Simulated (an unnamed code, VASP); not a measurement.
This is a calculation of Au for VASP 6.6.1.

Contents of INCAR:

```
SYSTEM = Au
  PREC = Accurate
  ENCUT = 520
  EDIFF = 1E-6
  ISMEAR = -1
  SIGMA = 0.05
  LREAL = .False.
  LASPH = .True.
  NELM = 60
  ALGO = Normal
  ISIF = 2
  LWAVE = .False.
  LCHARG = .False.
  GGA = PS
  IVDW = 12
  NBANDS = 12
```

KPOINTS

```
Automatic mesh
0
Gamma
  11 11 11
  0 0 0
```

The input POSCAR:

```
Au
1.0
    0.0000000000      2.0213418704      2.0213418704
    2.0213418704      0.0000000000      2.0213418704
    2.0213418704      2.0213418704      0.0000000000
Au
1
Direct
    0.0000000000      0.0000000000      0.0000000000
```

Potentials or basis: VASP PAW PBE potentials, release 64 (Au).

Launch:

```console
$ cat potpaw_PBE.64/Au/POTCAR > POTCAR
$ mpirun -np 1 vasp_std > vasp.out
```

**Question.** Set up the same calculation for the unnamed code. Potentials there: unnamed-code PAW.

**Answer.** As run (the cutoff follows the program's own potentials):

input.yaml

```yaml
crystal:
  lattice:
    - [0.0, 2.0213418704, 2.0213418704]
    - [2.0213418704, 0.0, 2.0213418704]
    - [2.0213418704, 2.0213418704, 0.0]
  atoms:
    - { symbol: Au, position: [0.0, 0.0, 0.0] }
hamiltonian:
  xc: pbesol
  pseudopotentials: { kind: paw }
  dispersion: d3bj
kpoints:
  mp_grid: { grid: [11, 11, 11] }
scf:
  occupations: { method: fermi_dirac, width: 0.05 }
output:
  forces: true
  stress: true
  eigenvalues: true
```

Potentials or basis: unnamed-code PAW.

The run is started by

```sh
$ dft run input.yaml --threads 2 --pin off --max-ram 5120MiB --backend cpu --events-out ev --progress --plain --runs-dir out
```

Both were run:

|  | VASP | unnamed code | unnamed code less VASP |
| --- | --- | --- | --- |
| gap on the k mesh at the Fermi level (eV) | none | none | - |
| pressure (GPa) | -1.1 | -0.8 | +0.32 |
| dispersion energy (meV/atom) | -652.0 | -652.2 | -0.18 |

A gap of «none» marks a metal or a gap that the smearing closes. The two sets of potentials don't hold the same shells in valence.

Caveats: pairwise dispersion overbinds metals, which lowers pressure and volume; the PAW data sets were made with another functional, which shifts forces and pressure a little (VASP); the PAW data sets come from PBE, with cores solved anew for the run's functional, which leaves a small shift of forces and pressure (unnamed code). The runs have no spin-orbit coupling, so splittings on Au are missing.

Time and hardware:

- unnamed code: 0.37 s of wall time on 2 threads of an Intel Xeon 6975P-C (Granite Rapids), started by `dft run input.yaml --threads 2 --pin off --max-ram 5120MiB --backend cpu --events-out ev --progress --plain --runs-dir out`.

Each time is that of a single run on a shared host, so it is rough. A run may also have computed things that aren't shown. The unnamed code was a development build. These times show the scale of the cost.
